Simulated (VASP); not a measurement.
# MnO (Fm-3m) in VASP: notebook

Runs on MnO. Level: LDA+U. Tasks: single point.

All numbers are computed with VASP 6.6.1; they aren't measurements. Logs are shortened: lines on timing, memory, paths and dates and some standing lists are left out, and cuts for length are marked.

**1. The structure**

The structure is cubic, space group Fm-3m (No. 225). Conventional cell: a = 4.444 Å, b = 4.444 Å, c = 4.444 Å, α = 90.00°, β = 90.00°, γ = 90.00°. Around Mn (site symmetry m-3m) lie 6 O at 2.22 Å. O (site symmetry m-3m) has 6 Mn at 2.22 Å as nearest neighbours.

**2. Single point, LDA+U, collinear spin, zero start**

INCAR reads:

```
  PREC = Accurate
  ENCUT = 520
  EDIFF = 1E-6
  ISMEAR = 0
  SIGMA = 0.05
  LREAL = F
  LASPH = T
  NELM = 150
  ALGO = Normal
  ISIF = 2
  LWAVE = F
  LCHARG = T
  ISPIN = 2
  MAGMOM = 0 0
  LORBIT = 11
  LMAXMIX = 4
  LDAU = T
  LDAUTYPE = 2
  LDAUL = 2 -1
  LDAUU = 5 0
  LDAUJ = 0 0
  LDAUPRINT = 1
  LELF = T
  LVHAR = T
```

KPOINTS reads:

```
Automatic mesh
0
Gamma
  7 7 7
```

POSCAR reads:

```
MnO
1.0
    0.0000000000      2.2220003300      2.2220003300
    2.2220003300      0.0000000000      2.2220003300
    2.2220003300      2.2220003300      0.0000000000
Mn O
1 1
Direct
    0.0000000000      0.0000000000      0.0000000000
    0.5000000000      0.5000000000      0.5000000000
```

Potentials or basis: VASP PAW LDA potentials, release 64 (Mn_pv, O).

Command:

```console
cat potpaw_LDA.64/Mn_pv/POTCAR potpaw_LDA.64/O/POTCAR > POTCAR
mpirun -np 1 vasp_std > vasp.out
```

OUTCAR:

```text
PREC = Accurate
   ENCUT = 520
   EDIFF = 1E-6
   ISMEAR = 0
   LREAL = F
   LASPH = T
   NELM = 150
   ISIF = 2
   ISPIN = 2
   LORBIT = 11

 ion  position               nearest neighbor table
   1  0.000  0.000  0.000-   2 2.22   2 2.22   2 2.22   2 2.22   2 2.22   2 2.22
   2  0.500  0.500  0.500-   1 2.22   1 2.22   1 2.22   1 2.22   1 2.22   1 2.22

  LATTYP: Found a face centered cubic cell.
 ALAT       =     4.4440006600

  Lattice vectors:

 A1 = (   0.0000000000,   2.2220003300,   2.2220003300)
 A2 = (   2.2220003300,   0.0000000000,   2.2220003300)
 A3 = (   2.2220003300,   2.2220003300,   0.0000000000)

Analysis of symmetry for initial positions (statically):
=====================================================================
 Subroutine PRICEL returns:
 Original cell was already a primitive cell.

 Routine SETGRP: Setting up the symmetry group for a
 face centered cubic supercell.

 Subroutine GETGRP returns: Found 48 space group operations
 (whereof 48 operations were pure point group operations)
 out of a pool of 48 trial point group operations.

The static configuration has the point symmetry O_h .

Analysis of symmetry for dynamics (positions and initial velocities):
=====================================================================
 Subroutine PRICEL returns:
 Original cell was already a primitive cell.

 Routine SETGRP: Setting up the symmetry group for a
 face centered cubic supercell.

 Subroutine GETGRP returns: Found 48 space group operations
 (whereof 48 operations were pure point group operations)
 out of a pool of 48 trial point group operations.

The dynamic configuration has the point symmetry O_h .

Analysis of structural, dynamic, and magnetic symmetry:
=====================================================================
 Subroutine PRICEL returns:
 Original cell was already a primitive cell.

 Routine SETGRP: Setting up the symmetry group for a
 face centered cubic supercell.

 Subroutine GETGRP returns: Found 48 space group operations
 (whereof 48 operations were pure point group operations)
 out of a pool of 48 trial point group operations.

The overall configuration has the point symmetry O_h .

 Subroutine INISYM returns: Found 48 space group operations
 (whereof 48 operations are pure point group operations),
 and found     1 'primitive' translations

----------------------------------------------------------------------------------------

                                     Primitive cell

  volume of cell :      21.9413

[... 183 lines left out ...]
 cond. band min:       6.6721291456   @ k =   0.4286   0.0000   0.0000
 fundamental gap:      0.0165948222
 Fermi energy:         6.6707382178

 spin component 1

 k-point     1 :       0.0000    0.0000    0.0000
  band No.  band energies     occupation
      1     -41.6303      1.00000
      2     -41.6303      1.00000
      3     -41.6303      1.00000
      4     -12.8278      1.00000
      5       3.1173      1.00000
      6       3.1173      1.00000
      7       3.1173      1.00000
      8       3.3519      1.00000
      9       3.3519      1.00000
     10       3.3519      1.00000
     11       7.1849      0.00000
     12       7.2554      0.00000
[... 290 lines left out ...]
 k-point    20 :      -0.2857    0.4286    0.1429
  band No.  band energies     occupation
      1     -41.6766      1.00000
      2     -41.6735      1.00000
      3     -41.6527      1.00000
      4     -11.7359      1.00000
      5       0.4853      1.00000
      6       0.5515      1.00000
      7       1.7056      1.00000
      8       3.9027      1.00000
      9       4.0495      1.00000
     10       4.3531      1.00000
     11       8.0501      0.00000
     12       8.7460      0.00000
     13      14.6233      0.00000
 Fermi energy:         6.6707382178

 spin component 2

 k-point     1 :       0.0000    0.0000    0.0000
  band No.  band energies     occupation
      1     -40.6390      1.00000
      2     -40.6390      1.00000
      3     -40.6390      1.00000
      4     -12.8085      1.00000
      5       3.3636      1.00000
      6       3.3636      1.00000
      7       3.3636      1.00000
      8       5.5129      1.00000
      9       5.5129      1.00000
     10       5.5129      1.00000
     11       7.3192      0.00000
     12       7.9548      0.00000
[... 291 lines left out ...]
  band No.  band energies     occupation
      1     -40.6881      1.00000
      2     -40.6848      1.00000
      3     -40.6626      1.00000
      4     -11.7215      1.00000
      5       0.7926      1.00000
      6       0.8138      1.00000
      7       1.8111      1.00000
      8       5.9731      1.00000
      9       6.4046      1.00000
     10       6.8638      0.00000
     11       8.7584      0.00000
     12       9.4272      0.00000
     13      14.8697      0.00000

------------------------ aborting loop because EDIFF is reached ----------------------------------------

  FORCE on cell =-STRESS in cart. coord.  units (eV):
  Direction    XX          YY          ZZ          XY          YZ          ZX
  --------------------------------------------------------------------------------------
  -------------------------------------------------------------------------------------
  Total       -5.3293288     -5.3293288     -5.3293288      0.0000000     -0.0000000     -0.0000000
  in kB     -389.1533223   -389.1533223   -389.1533223      0.0000000     -0.0000000     -0.0000000
  external PRESSURE =    -389.1533223 kB  Pullay stress =       0.0000000 kB

 VOLUME and BASIS-vectors are now :
 -----------------------------------------------------------------------------
  energy-cutoff  :      520.00
  volume of cell :       21.94
      direct lattice vectors                 reciprocal lattice vectors
     0.000000000  2.222000330  2.222000330    -0.225022469  0.225022469  0.225022469
     2.222000330  0.000000000  2.222000330     0.225022469 -0.225022469  0.225022469
     2.222000330  2.222000330  0.000000000     0.225022469  0.225022469 -0.225022469

 POSITION                                       TOTAL-FORCE (eV/Angst)
 -----------------------------------------------------------------------------------
      0.00000      0.00000      0.00000        -0.000000     -0.000000      0.000000
      2.22200      2.22200      2.22200         0.000000      0.000000     -0.000000
 -----------------------------------------------------------------------------------
    total drift:                                0.000000     -0.000000     -0.000000

  FREE ENERGIE OF THE ION-ELECTRON SYSTEM (eV)
  ---------------------------------------------------
  free  energy   TOTEN  =       -12.3103520828 eV

  energy  without entropy=      -12.3041332410  energy(sigma->0) =      -12.30724266

 total charge

# of ion       s       p       d       tot
------------------------------------------
    1        0.192   6.161   5.029  11.382
    2        1.526   3.393   0.000   4.920
--------------------------------------------------
tot          1.719   9.554   5.029  16.301

 magnetization (x)

# of ion       s       p       d       tot
------------------------------------------
    1        0.005   0.002   1.008   1.014
    2       -0.001   0.005   0.000   0.003
--------------------------------------------------
tot          0.003   0.006   1.008   1.018
```

stdout:

```text
POSCAR found type information on POSCAR MnO
 POSCAR found :  2 types and       2 ions
 scaLAPACK will be used
 LDA part: xc-table for (Slater(with rela. corr.)+CA(PZ))
 , standard interpolation
 POSCAR, INCAR and KPOINTS ok, starting setup
 FFT: planning ... GRIDC
 FFT: planning ... GRID_SOFT
 FFT: planning ... GRID
 WAVECAR not read
 entering main loop
```

Run time: 8.1 s. Hardware: 1 thread of Intel Xeon Platinum 8559C (Emerald Rapids), shared host; peak memory 0.13 GiB.

What came out:

```yaml
Free_energy: -12.3104 eV
Pressure: -38.9 GPa
Band_gap_on_the_k_mesh: none (metal or under the smearing width)
Net_moment: 1.00 μB per cell
Site_moments: Mn +1.01; O +0.00 μB
Valence_electrons_inside_the_program's_atomic_spheres: Mn 11.38; O 4.92
```

Levels at points of the mesh, in eV from the Fermi level:
Spin up:
| k point | band 6 | band 7 | band 8 | band 9 | band 10 | band 11 | band 12 | band 13 |
| --- | --- | --- | --- | --- | --- | --- | --- | --- |
| (0.00, 0.00, 0.00) | -3.55 | -3.55 | -3.32 | -3.32 | -3.32 | 0.51 | 0.58 | 0.58 |
Spin down:
```tsv
k point	band 5	band 6	band 7	band 8	band 9	band 10	band 11	band 12	band 13
(0.00, 0.00, 0.00)	-3.31	-3.31	-3.31	-1.16	-1.16	-1.16	0.65	1.28	1.28
```

Eigenvalues of the final occupation matrices:
| site | spin | trace | eigenvalues |
| --- | --- | --- | --- |
| site 1 d | 1 | 3.03 | 0.11 0.11 0.94 0.94 0.94 |
| site 1 d | 2 | 2.02 | 0.10 0.10 0.61 0.61 0.61 |

Caveat: the pressure on the cell as given is tens of GPa; a cell with one magnetic atom can't hold antiferromagnetic order, which such compounds often take.

**3. Single point, LDA+U, collinear spin, random start**

INCAR reads:

```
SYSTEM = MnO
  PREC = Accurate
  ENCUT = 520
  EDIFF = 1E-6
  ISMEAR = 0
  SIGMA = 0.05
  LREAL = .FALSE.
  LASPH = .TRUE.
  NELM = 150
  ALGO = Fast
  ISIF = 2
  LWAVE = .FALSE.
  LCHARG = .TRUE.
  ISPIN = 2
  MAGMOM = -4.67 0
  LORBIT = 11
  LMAXMIX = 4
  LDAU = .TRUE.
  LDAUTYPE = 2
  LDAUL = 2 -1
  LDAUU = 5 0
  LDAUJ = 0 0
  LDAUPRINT = 1
  GGA = CA
  LELF = .TRUE.
  LVHAR = .TRUE.
```

KPOINTS reads:

```
regular mesh
0
G
  7 7 7
  0 0 0
```

POSCAR is that of step 2.

Potentials or basis: VASP PAW LDA potentials, release 64 (Mn_pv, O).

Command:

```console
cat potpaw_LDA.64/Mn_pv/POTCAR potpaw_LDA.64/O/POTCAR > POTCAR
mpirun -np 1 vasp_std > vasp.out
```

Run time: 8.6 s. Hardware: 1 thread of Intel Xeon Platinum 8559C (Emerald Rapids), shared host; peak memory 0.13 GiB.

The run converged. Its results:

```
Free energy                                           : -16.2903 eV
Pressure                                              : -4.3 GPa
Band gap on the k mesh                                : 0.52 eV, indirect (least direct gap 2.73 eV)
Net moment                                            : -5.00 μB per cell
Site moments                                          : Mn -4.62; O -0.15 μB
Valence electrons inside the program's atomic spheres : Mn 11.37; O 4.98
```

Levels at points of the mesh, in eV from the valence-band top:
Spin up:
| k point | band 4 | band 5 | band 6 | band 7 | band 8 | band 9 | band 10 | band 11 |
| --- | --- | --- | --- | --- | --- | --- | --- | --- |
| (0.00, 0.00, 0.00) | -18.43 | -2.21 | -2.21 | -2.21 | 1.62 | 3.48 | 3.48 | 3.48 |
Spin down:
```
           k point  band 10  band 11  band 12  band 13  band 14  band 15
(0.00, 0.00, 0.00)    -2.59    -2.59    -2.59     0.52    14.75    16.24
```

Eigenvalues of the final occupation matrices:
```
    site  spin  trace               eigenvalues
site 1 d     1   0.20  0.02 0.02 0.02 0.07 0.07
site 1 d     2   4.78  0.94 0.94 0.94 0.98 0.98
```

Caveat: an odd mesh through Γ misses points on the zone boundary, where band edges often lie; a cell with one magnetic atom can't hold antiferromagnetic order, which such compounds often take.

**4. Single point, LDA+U, collinear spin, ferromagnetic start**

INCAR reads:

```
PREC = Accurate ; ENCUT = 520
EDIFF = 1E-6 ; ISMEAR = 0
SIGMA = 0.05 ; LREAL = False
LASPH = True ; NELM = 120
ALGO = Normal ; ISIF = 2
LWAVE = False ; LCHARG = False
ISPIN = 2 ; MAGMOM = 4 0
LORBIT = 11 ; NUPDOWN = 1
LMAXMIX = 4 ; LDAU = True
LDAUTYPE = 2 ; LDAUL = 2 -1
LDAUU = 5 0 ; LDAUJ = 0 0
LDAUPRINT = 1 ; GGA = CA
```

KPOINTS reads:

```
regular mesh
0
Gamma
  7 7 7
```

POSCAR is that of step 3.

Command:

```console
cat potpaw_LDA.64/Mn_pv/POTCAR potpaw_LDA.64/O/POTCAR > POTCAR
mpirun -np 1 vasp_std > vasp.out
```

It took 8.3 s on 1 thread of Intel Xeon Platinum 8559C (Emerald Rapids), shared host; peak memory 0.13 GiB.

Results (log left out):

```yaml
Free_energy: -12.3104 eV
Pressure: -39.1 GPa
Net_moment: 1.00 μB per cell
Site_moments: Mn +1.01; O +0.00 μB
Valence_electrons_inside_the_program's_atomic_spheres: Mn 11.38; O 4.92
```

Eigenvalues of the final occupation matrices:
```tsv
site	spin	trace	eigenvalues
site 1 d	1	3.03	0.11 0.11 0.94 0.94 0.94
site 1 d	2	2.02	0.10 0.10 0.61 0.61 0.61
```

Caveat: the moment is held away from its start; the pressure on the cell as given is tens of GPa; the total moment is fixed, so each spin has its own Fermi level; a cell with one magnetic atom can't hold antiferromagnetic order, which such compounds often take. The state reached can hang on the start; a lower one may exist.

**5. Single point, LDA+U, collinear spin, ferromagnetic start**

INCAR reads:

```
PREC = Accurate
ENCUT = 520
EDIFF = 1E-6
ISMEAR = 0
SIGMA = 0.05
LREAL = False
LASPH = True
NELM = 100
ALGO = Fast
ISIF = 2
LWAVE = False
LCHARG = True
ISPIN = 2
MAGMOM = 4 0
LORBIT = 11
LMAXMIX = 4
LDAU = True
LDAUTYPE = 2
LDAUL = 2 -1
LDAUU = 7 0
LDAUJ = 0 0
LDAUPRINT = 1
GGA = CA
LELF = True
LVHAR = True
```

KPOINTS is that of step 4.

POSCAR is that of step 4.

Command:

```console
cat potpaw_LDA.64/Mn_pv/POTCAR potpaw_LDA.64/O/POTCAR > POTCAR
mpirun -np 1 vasp_std > vasp.out
```

It took 8.6 s on 1 thread of Intel Xeon Platinum 8559C (Emerald Rapids), shared host; peak memory 0.12 GiB.

The run converged. Its results:

```yaml
Free_energy: -15.9185 eV
Pressure: -3.2 GPa
Band_gap_on_the_k_mesh: 0.89 eV, indirect (least direct gap 2.73 eV)
Net_moment: 5.00 μB per cell
Site_moments: Mn +4.67; O +0.12 μB
Valence_electrons_inside_the_program's_atomic_spheres: Mn 11.38; O 4.98
```

Levels at points of the mesh, in eV from the valence-band top:
Spin up:
```
           k point  band 8  band 9  band 10  band 11  band 12  band 13  band 14  band 15
(0.00, 0.00, 0.00)   -4.60   -4.60    -2.16    -2.16    -2.16     0.89    15.09    16.20
```
Spin down:
```csv
k point,band 5,band 6,band 7,band 8,band 9,band 10
"(0.00, 0.00, 0.00)",-1.84,-1.84,-1.84,1.97,4.65,4.65
```

Eigenvalues of the final occupation matrices:
| site | spin | trace | eigenvalues |
| --- | --- | --- | --- |
| site 1 d | 1 | 4.81 | 0.95 0.95 0.95 0.98 0.98 |
| site 1 d | 2 | 0.18 | 0.02 0.02 0.02 0.06 0.06 |

Caveat: an odd mesh through Γ misses points on the zone boundary, where band edges often lie; a cell with one magnetic atom can't hold antiferromagnetic order, which such compounds often take. The state reached can hang on the start; a lower one may exist.

[end of part 1 of 2]
